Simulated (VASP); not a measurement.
# HfSi (Pnma) in VASP: further runs, part 2 of 2

VASP 6.6.1.

## 3. Relaxation of cell and atoms, PBE

This run uses another cell than the first one, of 17.14 Å³/atom, 1.011 times its volume.

Input file INCAR:

```
SYSTEM = HfSi
ALGO = Normal ; EDIFF = 1E-7
EDIFFG = -0.005 ; ENCUT = 520
GGA = PE ; IBRION = 2
ISIF = 3 ; ISMEAR = 0
KPAR = 4 ; LASPH = .TRUE.
LCHARG = .FALSE. ; LREAL = .FALSE.
LWAVE = .FALSE. ; NELM = 120
NSW = 60 ; POTIM = 0.3
PREC = Accurate ; SIGMA = 0.1
```

Input file KPOINTS:

```
k-points
0
G
  5 8 6
  0 0 0
```

Input file POSCAR:

```
HfSi                                    
1.0
    6.8978068750      0.0000000000      0.0000000000
    0.0000000000      3.7903493797     -0.0000000000
    0.0000000000     -0.0000000000      5.2456592636
  Hf              Si            
     4     4
Direct
     0.1755349214297031    0.2500000000000000    0.1258857182853640
     0.3244650785702968    0.7500000000000000    0.6258857182853638
     0.6755349214297030    0.2500000000000000    0.3741142817146359
     0.8244650785702970    0.7500000000000000    0.8741142817146362
     0.0429980625830276    0.2500000000000000    0.6399516058432805
     0.4570019374169724    0.7500000000000000    0.1399516058432805
     0.5429980625830275    0.2500000000000000    0.8600483941567195
     0.9570019374169725    0.7500000000000000    0.3600483941567195
```

Potentials or basis: VASP PAW PBE potentials, release 64 (Hf_pv, Si).

The run is started by

```console
cat potpaw_PBE.64/Hf_pv/POTCAR potpaw_PBE.64/Si/POTCAR > POTCAR
mpirun -np 4 vasp_std > vasp.out
```

OUTCAR:

```text
SYSTEM = HfSi
   EDIFF = 1E-7
   EDIFFG = -0.005
   ENCUT = 520
   GGA = PE
   IBRION = 2
   ISIF = 3
   ISMEAR = 0
   LASPH = .TRUE.
   LREAL = .FALSE.
   NELM = 120
   NSW = 60
   POTIM = 0.3
   PREC = Accurate

 ion  position               nearest neighbor table
   1  0.176  0.250  0.126-   5 2.71   6 2.71   6 2.71   8 2.72   8 2.72   5 2.85   7 2.89   4 3.35
                             4 3.35   2 3.40   2 3.40   2 3.40   2 3.40   3 3.69   3 3.69
   2  0.324  0.750  0.626-   6 2.71   5 2.71   5 2.71   7 2.72   7 2.72   6 2.85   8 2.89   3 3.35
                             3 3.35   1 3.40   1 3.40   1 3.40   1 3.40   4 3.69   4 3.69
   3  0.676  0.250  0.374-   7 2.71   8 2.71   8 2.71   6 2.72   6 2.72   7 2.85   5 2.89   2 3.35
                             2 3.35   4 3.40   4 3.40   4 3.40   4 3.40   1 3.69   1 3.69
   4  0.824  0.750  0.874-   8 2.71   7 2.71   7 2.71   5 2.72   5 2.72   8 2.85   6 2.89   1 3.35
                             1 3.35   3 3.40   3 3.40   3 3.40   3 3.40   2 3.69   2 3.69
   5  0.043  0.250  0.640-   8 2.47   8 2.47   1 2.71   2 2.71   2 2.71   4 2.72   4 2.72   1 2.85
                             3 2.89
   6  0.457  0.750  0.140-   7 2.47   7 2.47   2 2.71   1 2.71   1 2.71   3 2.72   3 2.72   2 2.85
                             4 2.89
   7  0.543  0.250  0.860-   6 2.47   6 2.47   3 2.71   4 2.71   4 2.71   2 2.72   2 2.72   3 2.85
                             1 2.89
   8  0.957  0.750  0.360-   5 2.47   5 2.47   4 2.71   3 2.71   3 2.71   1 2.72   1 2.72   4 2.85
                             2 2.89

  LATTYP: Found a simple orthorhombic cell.
 ALAT       =     3.7903493797
 B/A-ratio  =     1.3839513823
 C/A-ratio  =     1.8198340533

  Lattice vectors:

 A1 = (   0.0000000000,   3.7903493797,   0.0000000000)
 A2 = (   0.0000000000,   0.0000000000,   5.2456592636)
 A3 = (   6.8978068750,   0.0000000000,   0.0000000000)

Analysis of symmetry for initial positions (statically):
=====================================================================
 Subroutine PRICEL returns:
 Original cell was already a primitive cell.

 Routine SETGRP: Setting up the symmetry group for a
 simple orthorhombic supercell.

 Subroutine GETGRP returns: Found  8 space group operations
[... 219 lines left out ...]

  energy  without entropy=      -67.9155530991  energy(sigma->0) =      -67.92070310

--------------------------------------- Ionic step        2  -------------------------------------------

 number of electron      56.0000005 magnetization

 Free energy of the ion-electron system (eV)
  ---------------------------------------------------
  ext. energy  EPLUGINS =         0.00000000
  ---------------------------------------------------
  free energy    TOTEN  =       -67.92586304 eV

  energy without entropy =      -67.91556121  energy(sigma->0) =      -67.92071213

 E-fermi :   7.4389     XC(G=0): -11.5218

 val. band max:        7.4346272425   @ k =   0.0000   0.2500   0.5000
 cond. band min:       7.4430889077   @ k =   0.2000   0.0000   0.1667
 fundamental gap:      0.0084616653
 Fermi energy:         7.4389058214

 k-point     1 :       0.0000    0.0000    0.0000
  band No.  band energies     occupation
      1     -23.2777      2.00000
      2     -23.2750      2.00000
      3     -23.2381      2.00000
      4     -23.1723      2.00000
      5     -23.1632      2.00000
      6     -23.1466      2.00000
[... 853 lines left out ...]
     32       9.4873      0.00000
     33       9.7608      0.00000

 [... further k-points ...]

------------------------ aborting loop because EDIFF is reached ----------------------------------------

  FORCE on cell =-STRESS in cart. coord.  units (eV):
  Direction    XX          YY          ZZ          XY          YZ          ZX
  --------------------------------------------------------------------------------------
  -------------------------------------------------------------------------------------
  Total       -0.0274644     -0.0009034     -0.0205238      0.0000000      0.0000000      0.0000000
  in kB       -0.3206948     -0.0105482     -0.2396511      0.0000000      0.0000000      0.0000000
  external PRESSURE =      -0.1902980 kB  Pullay stress =       0.0000000 kB

 VOLUME and BASIS-vectors are now :
 -----------------------------------------------------------------------------
  energy-cutoff  :      520.00
  volume of cell :      137.21
      direct lattice vectors                 reciprocal lattice vectors
     6.898202558  0.000000000  0.000000000     0.144965300  0.000000000  0.000000000
     0.000000000  3.791121596  0.000000000     0.000000000  0.263774183  0.000000000
     0.000000000 -0.000000000  5.246695158     0.000000000 -0.000000000  0.190596170

 POSITION                                       TOTAL-FORCE (eV/Angst)
 -----------------------------------------------------------------------------------
      1.21099      0.94778      0.66060         0.002440     -0.000000      0.003231
      2.23811      2.84334      3.28394        -0.002440     -0.000000      0.003231
      4.66009      0.94778      1.96275         0.002440      0.000000     -0.003231
      5.68722      2.84334      4.58610        -0.002440      0.000000     -0.003231
      0.29657      0.94778      3.35765        -0.001395     -0.000000      0.001416
      3.15254      2.84334      0.73430         0.001395     -0.000000      0.001416
      3.74567      0.94778      4.51239        -0.001395      0.000000     -0.001416
      6.60164      2.84334      1.88904         0.001395      0.000000     -0.001416
 -----------------------------------------------------------------------------------
    total drift:                                0.000000      0.000000      0.000000

  FREE ENERGIE OF THE ION-ELECTRON SYSTEM (eV)
  ---------------------------------------------------
  free  energy   TOTEN  =       -67.9258630402 eV

  energy  without entropy=      -67.9155612138  energy(sigma->0) =      -67.92071213

 reached required accuracy - stopping structural energy minimisation
```

OSZICAR:

```text
N       E                     dE             d eps       ncg     rms          rms(c)
DAV:   1     0.226112221367E+03    0.22611E+03   -0.29471E+04  3960   0.158E+03
DAV:   2    -0.544568346431E+02   -0.28057E+03   -0.27594E+03  4702   0.354E+02
DAV:   3    -0.708132626446E+02   -0.16356E+02   -0.16139E+02  5198   0.545E+01
[... 15 lines left out ...]
DAV:   3    -0.679258669341E+02    0.89383E-05   -0.15952E-05  4896   0.202E-02    0.108E-02
DAV:   4    -0.679258642889E+02    0.26452E-05   -0.35707E-06  4736   0.106E-02    0.103E-02
DAV:   5    -0.679258634381E+02    0.85080E-06   -0.44845E-07  4305   0.358E-03    0.589E-03
DAV:   6    -0.679258631031E+02    0.33503E-06   -0.53990E-08  2651   0.116E-03    0.126E-03
DAV:   7    -0.679258630402E+02    0.62923E-07   -0.10683E-08  2401   0.585E-04
   2 F= -.67925863E+02 E0= -.67920712E+02  d E =-.994715E-05
```

It took 89 s on 4 MPI ranks of Intel Xeon Platinum 8488C (Sapphire Rapids), shared host; peak memory 0.37 GiB.

Results:

* Free energy: -67.9259 eV
* Relaxed volume: 17.15 Å³/atom
* Relaxed cell: a = 6.898 Å, b = 3.791 Å, c = 5.247 Å, α = 90.00°, β = 90.00°, γ = 90.00°
* Space group after relaxing (to 0.05 Å): Pnma (No. 62)
* Energy gained by relaxing: 0.0 meV/atom
* Ionic steps: 2
* Pressure after relaxing: 0.0 GPa
* Largest force after relaxing: 0.004 eV/Å
* Band gap on the k mesh: none (metal or under the smearing width)

Forces on the atoms (eV/Å):
```
Hf   0.002  0.000  0.003
Hf  -0.002  0.000  0.003
Hf   0.002  0.000 -0.003
Hf  -0.002  0.000 -0.003
Si  -0.001  0.000  0.001
Si   0.001  0.000  0.001
Si  -0.001  0.000 -0.001
Si   0.001  0.000 -0.001
```

Final structure:
```cif
data_structure
_symmetry_space_group_name_H-M 'P 1'
_symmetry_Int_Tables_number 1
_cell_length_a 6.8982
_cell_length_b 3.7911
_cell_length_c 5.2467
_cell_angle_alpha 90.000
_cell_angle_beta 90.000
_cell_angle_gamma 90.000
_cell_volume 137.21
loop_
_atom_site_label
_atom_site_type_symbol
_atom_site_fract_x
_atom_site_fract_y
_atom_site_fract_z
_atom_site_occupancy
Hf1 Hf 0.17555 0.25000 0.12591 1
Hf2 Hf 0.32445 0.75000 0.62591 1
Hf3 Hf 0.67555 0.25000 0.37409 1
Hf4 Hf 0.82445 0.75000 0.87409 1
Si1 Si 0.04299 0.25000 0.63996 1
Si2 Si 0.45701 0.75000 0.13996 1
Si3 Si 0.54299 0.25000 0.86004 1
Si4 Si 0.95701 0.75000 0.36004 1
```

Levels at points of the mesh, in eV from the Fermi level:
| k point | band 24 | band 25 | band 26 | band 27 | band 28 | band 29 | band 30 | band 31 | band 32 | band 33 |
| --- | --- | --- | --- | --- | --- | --- | --- | --- | --- | --- |
| (0.00, 0.00, 0.00) | -2.17 | -0.77 | -0.51 | -0.26 | -0.21 | 0.38 | 0.66 | 0.91 | 1.27 | 1.29 |
| (0.00, 0.50, 0.00) | -2.59 | -2.05 | -2.05 | -1.68 | -1.68 | 2.04 | 2.04 | 2.45 | 2.45 | 3.10 |
| (0.00, 0.00, 0.50) | -1.74 | -1.18 | -1.18 | -0.20 | -0.20 | 0.90 | 0.90 | 0.92 | 0.92 | 1.62 |
| (0.00, 0.50, 0.50) | -2.74 | -0.78 | -0.78 | -0.52 | -0.52 | -0.02 | -0.02 | 0.88 | 0.88 | 2.97 |

Spin-orbit coupling is left out, which matters for the levels of Hf.
